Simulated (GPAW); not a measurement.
Set up this calculation in GPAW 26.7.0, as an ASE script.

| Item | Value |
| --- | --- |
| Task | relaxation of cell and atoms |
| Functional | PBEsol |
| Dispersion | D3 |
| Potentials or basis | PAW data sets generated in the run's folder for this functional |
| Cutoff | 800 eV |
| Basis | pw |
| k mesh | 7 × 7 × 6 |
| Occupations | fermi-dirac, width 0.05 eV |
| Spin | no spin polarisation |
| Maxiter | 150 |
| Optimizer | BFGS |
| Fmax | 0.02 eV/Å |
| Max steps | 60 |
| Convergence | density=1e-05 forces=0.0001 |

The system is HfB2.

```xyz
3
Lattice="3.1400 0.0000 0.0000 -1.5700 2.7193 0.0000 0.0000 0.0000 3.4800" Properties=species:S:1:pos:R:3 pbc="T T T"
Hf    0.0000    0.0000    0.0000
B     1.5700    0.9064    1.7400
B     0.0000    1.8129    1.7400
```

The input as run:

run.py

```python
from ase import Atoms
from ase.calculators.mixing import SumCalculator
from ase.filters import FrechetCellFilter
from ase.io import write
from ase.optimize import BFGS
from dftd3.ase import DFTD3
from gpaw import GPAW, PW, setup_paths

setup_paths.insert(0, '.')

atoms = Atoms(['Hf', 'B', 'B'],
              cell=[[3.14, 0.0, 0.0],
                    [-1.57, 2.7193197679, 0.0],
                    [0.0, 0.0, 3.48]],
              scaled_positions=[[0.0, 0.0, 0.0],
                                [0.6666666667, 0.3333333333, 0.5],
                                [0.3333333333, 0.6666666667, 0.5]],
              pbc=True)

calc = GPAW(mode=PW(800),
            xc='PBEsol',
            kpts={'size': (7, 7, 6), 'gamma': True},
            occupations={'name': 'fermi-dirac', 'width': 0.05},
            nbands=20,
            convergence={'density': 1e-05, 'forces': 0.0001},
            maxiter=150,
            txt='gpaw.txt')
atoms.calc = SumCalculator([calc, DFTD3(method='pbesol', damping='d3zero')])
opt = BFGS(FrechetCellFilter(atoms), trajectory='relax.traj', logfile='-')
done = opt.run(fmax=0.02, steps=60)
calc.write('gs.gpw')
write('result.traj', atoms)
print('Converged:', done)
print('Cell:', atoms.cell.cellpar().round(4))
print('Volume:', round(atoms.get_volume(), 4))
print(atoms.get_scaled_positions().round(5))
```

Potentials or basis: PAW data sets generated in the run's folder for this functional, pw.

Command:

```sh
$ gpaw-setup -f PBEsol B Hf
$ OMP_NUM_THREADS=1 python run.py
```

Results of the run:

- Relaxed volume: 9.66 Å³/atom
- Relaxed cell: a = 3.117 Å, b = 3.117 Å, c = 3.444 Å, α = 90.00°, β = 90.00°, γ = 120.00°
- Space group after relaxing (to 0.05 Å): P6/mmm (No. 191)
- Energy gained by relaxing: 5.1 meV/atom
- Ionic steps: 6
- Pressure after relaxing: -0.1 GPa
- Band gap on the k mesh: none (metal or under the smearing width)
- Dispersion energy per atom: -0.212 eV

Caveat: the real-space grid changes only in steps as the cell moves; pairwise dispersion overbinds metals, which lowers pressure and volume.

Run time: 72 s on 1 thread of Arm Neoverse V2, with other jobs on the host, peak memory 0.27 GiB.
